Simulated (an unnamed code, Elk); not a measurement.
## Se by two all-electron programs

```
Se
1.0
     4.36620    0.00000    0.00000
    -2.18310    3.78124    0.00000
     0.00000    0.00000    4.95360
Se
3
Cartesian
  0.9841 0.0000 1.6512
  -0.4921 0.8523 3.3024
  1.6910 2.9289 0.0000
```

Atom numbers follow the list: Se1, Se2, Se3.

The cell is COD entry 9012501, as deposited and not checked against the literature; nothing was relaxed.

Methods: DFT, PBE, all-electron LAPW, scalar-relativistic (unnamed code); DFT, PBE, all-electron APW+lo, Dirac cores, scalar-relativistic bands (Elk 11.2.3 with local patches).

For LAPW: a Γ-centred 6×6×5 k mesh, Fermi–Dirac smearing of 0.03 eV, basis error target 1 meV/atom, no spin polarisation. Elk uses a Γ-centred 6×6×5 k mesh, Fermi–Dirac smearing of 0.0272 eV, R·Kmax = 8 on the mean sphere radius, lmax = 10.

Levels are in eV from the valence-band top of each run, named by the unnamed code's filling and matched by band index.

Question: Give the gap or its absence and band levels at some symmetry points as each program finds them.

Answer: Gap: 1.03 eV, indirect from L (0.5, 0, 0.5) to H (0.333, 0.333, 0.5).
```
                                         quantity  unnamed    Elk  difference
                                    band gap (eV)   1.034   1.012      -0.022
third level below zero at Γ (0.000, 0.000, 0.000)  -2.056  -2.059      -0.003
  highest filled level at Γ (0.000, 0.000, 0.000)  -0.423  -0.424      -0.001
    lowest empty level at Γ (0.000, 0.000, 0.000)   1.885   1.869      -0.016
     third empty level at Γ (0.000, 0.000, 0.000)   2.157   2.150      -0.007
third level below zero at M (0.500, 0.000, 0.000)  -2.907  -2.911      -0.004
  highest filled level at M (0.500, 0.000, 0.000)  -1.012  -1.015      -0.003
    lowest empty level at M (0.500, 0.000, 0.000)   1.929   1.918      -0.011
     third empty level at M (0.500, 0.000, 0.000)   4.104   4.094      -0.010
third level below zero at K (0.333, 0.333, 0.000)  -2.833  -2.838      -0.005
  highest filled level at K (0.333, 0.333, 0.000)  -1.644  -1.646      -0.002
    lowest empty level at K (0.333, 0.333, 0.000)   3.058   3.047      -0.011
     third empty level at K (0.333, 0.333, 0.000)   3.716   3.710      -0.006
```

Question: How closely do the listed levels (all under 8 eV) agree, and where least?

Answer: On average within 7 meV; the largest difference is 16 meV, for the lowest empty level at Γ (0.000, 0.000, 0.000). Mesh, smearing or basis can differ between the runs, so the differences give a measure of numerical error and don't rank the programs.

Wall time with 3 atoms in the input: unnamed code, 44 s, on one thread (processor not recorded). Time covers all that its run computed. The unnamed code was a development build.
